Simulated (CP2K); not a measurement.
Runs of CP2K 2026.2 on BaO. The structure is cubic, space group Fm-3m (No. 225). Conventional cell: a = 5.500 Å, b = 5.500 Å, c = 5.500 Å, α = 90.00°, β = 90.00°, γ = 90.00°. Around Ba (site symmetry m-3m) lie 6 O at 2.75 Å. Around O (site symmetry m-3m) lie 6 Ba at 2.75 Å. 

| level | potentials or basis | spin | k points reduced by the point group | soc after scf | gap on the mesh (eV) | pressure (GPa) |
| --- | --- | --- | --- | --- | --- | --- |
| PBE | GTH_POTENTIALS Ba GTH-PBE-q10, O GTH-PBE-q6; DZVP-MOLOPT-SR-GTH basis | off | yes | - | 2.09 | 5.6 |
| PBE | GTH_SOC_POTENTIALS Ba GTH-PBE-q10, O GTH-PBE-q6; DZVP-MOLOPT-SR-GTH basis | SOC, no magnetisation | - | yes | - | 5.6 |
| LDA | GTH_POTENTIALS Ba GTH-PBE-q10, O GTH-PBE-q6; DZVP-MOLOPT-SR-GTH basis | off | yes | - | (a) | 0.7 |
| LDA | GTH_SOC_POTENTIALS Ba GTH-PBE-q10, O GTH-PBE-q6; DZVP-MOLOPT-SR-GTH basis | SOC, no magnetisation | - | yes | - | 0.7 |

Alike in all rows: task band structure; cell as given; k mesh 8 × 8 × 8; smearing fermi-dirac 0.05 eV.

Q: Estimate the missing entries.

A: (a) 1.95.

Caveats: the basis of atomic orbitals isn't converged, which shifts pressures, moduli and gaps; spin-orbit coupling is left out, which moves the levels of the heavy elements (some runs); the potentials were made for another functional, which shifts forces and pressure (some runs).

A k mesh can miss the band edges, and rows without SOC leave out spin-orbit coupling on Ba.

Wall time of the runs with 2 atoms in the input: LDA band structure, 32 s; PBE band structure, 37 s; LDA band structure with spin-orbit coupling, 41 s; PBE band structure with spin-orbit coupling, 47 s. They ran on one thread of Arm Neoverse V2. Launch command: `OMP_NUM_THREADS=1 cp2k.psmp -i bao_bands.inp -o bao_bands.out`. This isn't a like-for-like benchmark. The hosts were shared, so the times are rough.
